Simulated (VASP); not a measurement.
The system is HfAu2.

```
Hf Au
1.0
    -1.77286    1.77286    4.35630
     1.77286   -1.77286    4.35630
     1.77286    1.77286   -4.35630
Hf Au
1 2
Direct
  0.00000 0.00000 0.00000
  0.66735 0.66735 0.00000
  0.33265 0.33265 0.00000
```

The cell comes from a database or a generator and needn't be the stable form of this composition.

- Program: VASP 6.6.1
- Task: relaxation of cell and atoms
- Functional: PBE
- Potentials or basis: VASP PAW PBE potentials, release 64 (Hf_pv, Au)
- Cutoff: 600 eV
- k mesh: 6 × 6 × 6
- Occupations: gaussian, width 0.1 eV
- Spin: no spin polarisation

At the start: pressure 3.5 GPa; volume 18.26 Å³/atom.

Task: How do energy, volume and symmetry change on relaxing?

Result: Over 3 steps the energy falls by 4.3 meV/atom and the volume is 18.65 Å³/atom (+2.2 %); space group I4/mmm (No. 139, to 0.05 Å).

Step by step:
```csv
step,energy change (eV),largest force (eV/Å),pressure (GPa),volume (Å³)
1,0.0000,0.0122,3.52,54.77
2,0.0220,0.0657,-5.20,58.01
3,-0.0128,0.0329,-0.04,55.96
```

Final structure:
```xyz
3
Lattice="-1.7852 1.7852 4.3903 1.7852 -1.7852 4.3903 1.7852 1.7852 -4.3903" Properties=species:S:1:pos:R:3 pbc="T T T"
Hf    0.0000    0.0000    0.0000
Au    0.0000    0.0000    5.8595
Au    0.0000    0.0000    2.9211
```

Caveat: the k mesh is coarse (spacing up to 0.42 Å⁻¹), so the values aren't converged.

Time and hardware: the PBE cell relaxation behind this (3 atoms in its input) took 3.9 min on one MPI rank of Intel Xeon Platinum 8375C (Ice Lake). The command was `mpirun -np 1 vasp_std > vasp.out`. The host was shared, so the time is rough.
